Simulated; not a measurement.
# Varying the input for Hg

The reference input for the program (plane-wave DFT with PAW):

```yaml
crystal:
  lattice:
    - [0.0, 2.3919113801, 2.3919113801]
    - [2.3919113801, 0.0, 2.3919113801]
    - [2.3919113801, 2.3919113801, 0.0]
  atoms:
    - { symbol: Hg, position: [0.0, 0.0, 0.0] }
basis:
  ecutwfc: 420
kpoints:
  mp_grid: { grid: [8, 8, 8] }
hamiltonian:
  xc: pbe
scf:
  occupations: { method: gaussian, width: 0.1 }
output:
  forces: true
  stress: true
  eigenvalues: true
```

Command:

```bash
dft run input.yaml --threads 1 --pin off --max-ram 1331MiB --backend cpu --events-out ev --progress --plain --runs-dir out
```

The run converges in 6 SCF iterations on 29 irreducible k-points: pressure 1.78 GPa, no gap.

Settings here are deliberately varied, not converged. Each trial's input is given as a difference from the reference's; energies are extrapolated to zero smearing where there is one, and pressure is positive in compression.

Question: Trial 1:

```diff
 kpoints:
-  mp_grid: { grid: [8, 8, 8] }
+  mp_grid: { grid: [6, 6, 6], shift: [0.98, 0.22, 0.69] }
 scf:
-  occupations: { method: gaussian, width: 0.1 }
+  occupations: { method: tetrahedron_uncorrected }
```

What happens?

Answer: The run converges in 7 SCF iterations on 216 irreducible k-points: energy 7.76 meV per atom above the reference, pressure 2.15 GPa, no gap. It warns that the printed bands weren't solved further after the SCF; that the mesh lowers the symmetry.

Question: Trial 2:

```diff
 basis:
+  precision: f64
 hamiltonian:
+  hubbard: { sites: [{ species: Hg, l: d, u_eff: 1.2 }] }
```

What does the program give?

Answer: The run converges in 5 SCF iterations on 29 irreducible k-points: pressure 1.98 GPa, no gap. It warns that the count of filled bands differs between k-points. Under a U the state reached may not be the lowest.

Question: Trial 3 (the one atom moved, which only shifts the crystal as a whole):

```diff
 crystal:
   atoms:
-    - { symbol: Hg, position: [0.0, 0.0, 0.0] }
+    - { symbol: Hg, position: [0.935, 0.367, 0.827], spin: 0.5 }
 kpoints:
-  mp_grid: { grid: [8, 8, 8] }
+  mp_grid: { grid: [1, 1, 1] }
 scf:
+  lower_state_search: "off"
+  n_extra_bands: 2
+  eigensolver: { kind: davidson }
+  max_iter: 92
 output:
+  populations: true
+magnetization:
+  spin_polarized: true
```

How does this run end?

Answer: The run converges in 11 SCF iterations on 1 irreducible k-point: energy 9.88 eV per atom below the reference, pressure -60.01 GPa, gap on the sampled k-points 19.12 eV (the reference is a metal, so it comes from the sampling or the changed settings), cell moment 0.00 μB. It warns that the bands leave little room for a larger moment; that the starting moments were lost.

Question: Trial 4:

```diff
 basis:
-  ecutwfc: 420
+  ecutwfc: 570
+  ecutrho_ratio: 3
 kpoints:
-  mp_grid: { grid: [8, 8, 8] }
+  mp_grid: { grid: [1, 1, 1] }
 hamiltonian:
-  xc: pbe
+  xc: pbesol
+  hubbard: { sites: [{ species: Hg, l: d, u: 3.0, j: 1.0 }] }
 scf:
-  occupations: { method: gaussian, width: 0.1 }
+  occupations: { method: methfessel_paxton, width: 0.045 }
```

What does the program give?

Answer: The run converges in 6 SCF iterations on 1 irreducible k-point: pressure -63.18 GPa, gap on the sampled k-points 19.95 eV (the reference is a metal, so it comes from the sampling or the changed settings).

Question: Trial 5:

```diff
 basis:
-  ecutwfc: 420
+  ecutwfc: 350
 kpoints:
-  mp_grid: { grid: [8, 8, 8] }
+  mp_grid: { kspacing: 0.57 }
 scf:
-  occupations: { method: gaussian, width: 0.1 }
+  occupations: { method: gaussian, width: "0.005 Ry" }
+  mixing: { algorithm: anderson, beta: 0.068, preconditioner: none }
+  max_iter: 90
+magnetization:
+  spin_polarized: true
+  initial_magnetization: 4.0
```

How does this run end?

Answer: The run converges in 30 SCF iterations on 8 irreducible k-points: energy 28.4 meV per atom below the reference, pressure -0.86 GPa, no gap, cell moment 0.00 μB. It warns that the cutoff lies under the recommended one, 420 eV for these potentials; that the starting moments were lost; that the state wasn't tested for a lower one.

Question: Trial 6:

```diff
 basis:
-  ecutwfc: 420
+  ecutwfc: "28 Ry"
 kpoints:
-  mp_grid: { grid: [8, 8, 8] }
+  mp_grid: { grid: [4, 4, 4] }
+  band_path: { path: [[0, 0, 0], [0.5, 0, 0], [0.5, 0.5, 0.5]], npoints: 4 }
 hamiltonian:
-  xc: pbe
+  xc: mbj
 scf:
-  occupations: { method: gaussian, width: 0.1 }
+  occupations: { method: tetrahedron }
+  convergence: { dr2_threshold: "1e-10 eV" }
+  max_iter: 60
```

What does the program give?

Answer: The program refuses the input:

```text
Error: YAML parse error: error: line 14 column 7: hamiltonian.xc: unknown variant `mbj`, expected one of `lda`, `lda-pw`, `pw92`, `pbe`, `pbesol`, `rpbe`, `revpbe`, `blyp`, `pbe0`, `revpbe0`, `b3lyp`, `b3lyp5`, `hse06`, `wpbeh`, `hiss`, `lc_wpbe`, `cam_b3lyp`, `hf`, `r2scan` …
```

Next try, with these keys changed back:

```diff
 hamiltonian:
-  xc: mbj
+  xc: pbe
```

The run converges in 7 SCF iterations on 8 irreducible k-points: energy 35.6 meV per atom above the reference, pressure 3.48 GPa, no gap. It warns that the printed bands weren't solved further after the SCF; that the cutoff lies under the recommended one, 420 eV for these potentials; that forces and stress under tetrahedra may miss the energy's slope.

Question: Trial 7:

```diff
-basis:
-  ecutwfc: 420
+basis: {}
 hamiltonian:
+  pseudopotentials: { kind: nc }
```

What does the program give?

Answer: The run converges in 6 SCF iterations on 29 irreducible k-points: at 898 eV, the cutoff that these potentials take when none is typed, pressure 1.82 GPa, no gap.

Question: Trial 8:

```diff
 hamiltonian:
-  xc: pbe
+  xc: revpbe
 scf:
-  occupations: { method: gaussian, width: 0.1 }
+  occupations: { method: cold, width: 0.031 }
```

What does the program give?

Answer: The run converges in 5 SCF iterations on 29 irreducible k-points: pressure 3.54 GPa, no gap.

Question: Trial 9 (the one atom moved, which only shifts the crystal as a whole):

```diff
 crystal:
   atoms:
-    - { symbol: Hg, position: [0.0, 0.0, 0.0] }
+    - { symbol: Hg, position: [0.235, 0.627, 0.727] }
 kpoints:
+  band_path: { path: [[0, 0, 0], [0.5, 0, 0], [0.5, 0.5, 0.5]], npoints: 8 }
 hamiltonian:
+  dispersion: d3bj
 scf:
-  occupations: { method: gaussian, width: 0.1 }
+  occupations: { method: methfessel_paxton, width: 0.12 }
+  max_iter: 60
+magnetization:
+  spin_polarized: true
+  initial_magnetization: 5.0
+  spin_locking: { lock_magnetization: hard }
```

What happens?

Answer: The run converges in 11 SCF iterations on 29 irreducible k-points: pressure 46.37 GPa, no gap, cell moment 5.00 μB. It warns that the state wasn't tested for a lower one; that the SCF threshold is loose for the stress.

Question: Trial 10:

```diff
 basis:
-  ecutwfc: 420
+  ecutwfc: 170
 kpoints:
-  mp_grid: { grid: [8, 8, 8] }
+  mp_grid: { grid: [2, 2, 2] }
 hamiltonian:
-  xc: pbe
+  xc: wpbeh
+  pseudopotentials: { kind: nc }
 scf:
+  n_extra_bands: 5
+  eigensolver: { kind: davidson, full_accuracy: true }
+  max_iter: 86
```

What happens?

Answer: The run converges in 14 SCF iterations on 3 irreducible k-points: pressure -56.60 GPa (unreliable at so low a cutoff), gap on the sampled k-points 3.14 eV (the reference is a metal, so it comes from the sampling or the changed settings). It warns that the cutoff lies under the recommended one, 898 eV for these potentials; that the threshold of exact exchange is loose for the stress; that the SCF threshold is loose for the stress.

Wall times, where recorded: wPBEh single point, 0.99 s; PBEsol+U single point, 1.6 s; revPBE single point, 1.8 s; PBE single point (6 runs), 1.2 to 7.4 s each; PBE+U single point, 3 s; PBE+D3(BJ) single point, 9.1 s. They ran on one thread (processor not recorded). Each time covers all that its run computed. The program was a development build.
